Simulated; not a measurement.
Crystal: ScF3.

```xyz
4
Lattice="4.0125 0.0000 0.0000 0.0000 4.0125 0.0000 0.0000 0.0000 4.0125" Properties=species:S:1:pos:R:3 pbc="T T T"
Sc    0.0000    0.0000    0.0000
F     0.0000    0.0000    2.0062
F     0.0000    2.0062    0.0000
F     2.0062    0.0000    0.0000
```

Base run:

| Quantity | Value |
| --- | --- |
| Program | unnamed code |
| Functional | r2SCAN |
| Potentials or basis | built-in PAW |
| Cutoff | 500 eV (not typed: the program's choice for these potentials) |
| k mesh | 7 × 7 × 7 |
| Occupations | fermi-dirac, width 0.05 eV |
| Spin | no spin polarisation |
| Hubbard terms | Sc d U = 8 eV |

Its results: band gap on the k mesh 8.33 eV, indirect (least direct gap 8.87 eV); pressure 8.0 GPa.

Q: After a change of settings the same cell gave: band gap on the k mesh 7.33 eV, indirect (least direct gap 7.83 eV); pressure 2.1 GPa. Which change was it?
A. hubbard terms from Sc d U = 8 eV to none; hubbard projectors from ortho-atomic (the default) to none
B. hubbard terms from Sc d U = 8 eV to Sc d U = 4 eV
C. hubbard terms from Sc d U = 8 eV to Sc d U = 1 eV

A: C.

Caveats: odd divisions of the mesh miss points on the zone boundary, where band edges often lie, so the gap on the mesh can be too wide; the PAW data sets come from PBE, with cores solved anew for the run's functional, which leaves a small shift of forces and pressure; the density of states is complete only up to the lowest level of the last band computed.

Cost: 8 timed runs behind this (inputs of 4 atoms) took 5 to 5.8 s of wall time each (median 5.6 s), on 2 threads of Arm Neoverse V2. Launch command: `dft run input.yaml --threads 2 --pin off --max-ram 5632MiB --backend cpu --events-out ev --progress --plain --runs-dir out`. The hosts were shared, and the program was a development build.
